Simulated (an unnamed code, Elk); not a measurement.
## NbRu3: Fourier components of the all-electron density

```xyz
4
Lattice="3.8800 0.0000 0.0000 0.0000 3.8800 0.0000 0.0000 0.0000 3.8800" Properties=species:S:1:pos:R:3 pbc="T T T"
Nb    0.0000    0.0000    0.0000
Ru    0.0000    1.9400    1.9400
Ru    1.9400    0.0000    1.9400
Ru    1.9400    1.9400    0.0000
```

Atom numbers follow the list: Nb1, Ru2, Ru3, Ru4.

The cell is COD entry 2310239, as deposited and not checked against the literature; nothing was relaxed.

Spin polarisation is left out, and whether a magnetic state lies lower isn't shown here.

Computed with DFT, PBE, all-electron APW+lo, Dirac cores, scalar-relativistic bands in Elk 11.2.3 with local patches.

Numerical set-up: a Γ-centred 8×8×8 k mesh, Fermi–Dirac smearing of 0.0544 eV, R·Kmax = 8 on the mean sphere radius, lmax = 10, no spin polarisation; the unnamed code's LAPW agrees with Elk's plain run of this crystal in finding no gap (where the two part, Elk's levels and gaps are left out).

|F| is in electrons for the cell listed above (4 atoms), for atoms at rest (no thermal factor, no anomalous dispersion); h k l refer to that cell's reciprocal vectors, one member of each set of equal d and |F|.

```
  h k l  count   d (Å)  sin θ/λ (1/Å)  F modulus (e)
  0 1 0      6  3.8800          0.129           3.19
 0 1 -1     12  2.7436          0.182           2.98
1 -1 -1      8  2.2401          0.223              ?
  2 0 0      6  1.9400          0.258         124.56
  1 0 2     24  1.7352          0.288              ?
2 -1 -1     24  1.5840          0.316           1.91
 2 -2 0     12  1.3718          0.364              ?
 2 1 -2     24  1.2933          0.387           1.63
  3 0 0      6  1.2933          0.387           1.57
  3 0 1     24  1.2270          0.408           1.65
 3 1 -1     24  1.1699          0.427          98.09
  2 2 2      8  1.1201          0.446          95.85
  0 2 3     24  1.0761          0.465           1.48
2 -3 -1     48  1.0370          0.482           1.48
  0 0 4      6  0.9700          0.515          88.08
 0 4 -1     24  0.9410          0.531           1.43
  3 2 2     24  0.9410          0.531           1.36
  3 3 0     12  0.9145          0.547           1.18
 1 1 -4     24  0.9145          0.547           1.29
 3 1 -3     24  0.8901          0.562          83.74
  4 2 0     24  0.8676          0.576          82.42
4 -1 -2     48  0.8467          0.591           1.24
 2 3 -3     24  0.8272          0.604           1.23
 2 -2 4     24  0.7920          0.631          77.92
  4 3 0     24  0.7760          0.644           1.35
  0 0 5      6  0.7760          0.644           1.22
 4 3 -1     48  0.7609          0.657           1.32
 1 -5 0     24  0.7609          0.657           1.31
 3 -3 3      8  0.7467          0.670          75.06
 1 -5 1     24  0.7467          0.670          75.00
```

(1) Fill in the row 1 0 2.

(2) Fill in the row 1 -1 -1.

(3) Fill in the row 2 -2 0.

(4) What is F(000)?

## Answers

(1) |F| = 2.19 e.

(2) |F| = 131.56 e.

(3) |F| = 106.80 e.

(4) The number of electrons in the cell, 173.

Wall time with 4 atoms in the input: unnamed code, 90 s, on one thread (processor not recorded). Time covers all that its run computed. The unnamed code was a development build.
